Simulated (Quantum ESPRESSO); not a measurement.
A calculation with Quantum ESPRESSO 7.5 of TiRh (native input, structure typed inline):

The input pw.in:

```
&CONTROL
  calculation = 'scf'
  prefix = 'pwscf'
  outdir = './tmp'
  pseudo_dir = './pseudo'
  tprnfor = .true.
  tstress = .true.
  disk_io = 'low'
/
&SYSTEM
  ibrav = 0
  nat = 2
  ntyp = 2
  ecutwfc = 45
  ecutrho = 360
  nbnd = 21
  occupations = 'smearing'
  smearing = 'fd'
  degauss = 0.00367493
/
&ELECTRONS
  conv_thr = 4d-10
  electron_maxstep = 120
  mixing_beta = 0.5
/
ATOMIC_SPECIES
Rh   102.9055 rh_pbesol_v1.4.uspp.F.UPF
Ti    47.8670 ti_pbesol_v1.4.uspp.F.UPF
CELL_PARAMETERS angstrom
   3.1152020000    0.0000000000    0.0000000000
   0.0000000000    3.1152020000    0.0000000000
   0.0000000000    0.0000000000    3.1152020000
ATOMIC_POSITIONS crystal
Rh     0.0000000000    0.0000000000    0.0000000000
Ti     0.5000000000    0.5000000000    0.5000000000
K_POINTS automatic
9 9 9 0 0 0
```

File pp_density.in:

```
&INPUTPP
  prefix = 'pwscf'
  outdir = './tmp'
  filplot = 'density.dat'
  plot_num = 0
/
&PLOT
  nfile = 1
  filepp(1) = 'density.dat'
  iflag = 3
  output_format = 6
  fileout = 'density.cube'
/
```

Contents of pp_potential.in:

```
&INPUTPP
  prefix = 'pwscf'
  outdir = './tmp'
  filplot = 'potential.dat'
  plot_num = 11
/
&PLOT
  nfile = 1
  filepp(1) = 'potential.dat'
  iflag = 3
  output_format = 6
  fileout = 'potential.cube'
/
```

Potentials or basis: GBRV 1.5 PBEsol.

Command:

```sh
$ OMP_NUM_THREADS=1 mpirun -n 2 pw.x -nk 2 -in pw.in > pw.out
$ OMP_NUM_THREADS=1 mpirun -n 1 pp.x -in pp_density.in > pp_density.out
$ OMP_NUM_THREADS=1 mpirun -n 1 pp.x -in pp_potential.in > pp_potential.out
```

The cell comes from a database or a generator and needn't be the stable form of this composition.

Task: Write the same calculation in another form: ASE script, structure typed inline.

Result: As run:

run.py

```python
import numpy as np
from ase.calculators.espresso import Espresso, EspressoProfile
from ase import Atoms

atoms = Atoms(['Rh', 'Ti'],
              cell=[[3.115202, 0.0, 0.0], [0.0, 3.115202, 0.0], [0.0, 0.0, 3.115202]],
              scaled_positions=[[0.0, 0.0, 0.0], [0.5, 0.5, 0.5]],
              pbc=True)

input_data = {
    'control': {'calculation': 'scf', 'prefix': 'pwscf', 'outdir': './tmp', 'tprnfor': True, 'tstress': True, 'disk_io': 'nowf'},
    'system': {'ecutwfc': 45.0, 'ecutrho': 360.0, 'nbnd': 21, 'occupations': 'smearing', 'smearing': 'fd', 'degauss': 0.00367493},
    'electrons': {'conv_thr': 4e-10, 'electron_maxstep': 120, 'mixing_beta': 0.5},
}
pseudopotentials = {'Ti': 'ti_pbesol_v1.4.uspp.F.UPF', 'Rh': 'rh_pbesol_v1.4.uspp.F.UPF'}
profile = EspressoProfile(command='mpirun -n 2 pw.x -nk 2', pseudo_dir='pseudo')
dft = Espresso(profile=profile, input_data=input_data, pseudopotentials=pseudopotentials, kpts=(9, 9, 9), koffset=(0, 0, 0))
atoms.calc = dft

print(f'energy {atoms.get_potential_energy():.8f} eV')
print('forces (eV/A)')
print(np.round(atoms.get_forces(), 6))
print('stress (eV/A^3, Voigt)')
print(np.round(atoms.get_stress(), 8))
print(f'Fermi level {dft.get_fermi_level():.4f} eV')
```

Potentials or basis: GBRV 1.5 PBEsol.

Launch:

```sh
$ OMP_NUM_THREADS=1 python run.py
```

Both were run:

|  | native input, structure typed inline | ASE script, structure typed inline |
| --- | --- | --- |
| Pressure | -8.0 GPa | -8.0 GPa |
| Band gap on the k mesh | none (metal or under the smearing width) | none (metal or under the smearing width) |

Keys that steer only the numerical path or the files written may differ.

Timing: of two timed runs behind this (PBEsol single point; inputs of 2 atoms), the shorter took 14 s of wall time and the longer 16 s, on 2 MPI ranks of Arm Neoverse V1. The hosts were shared with other jobs.
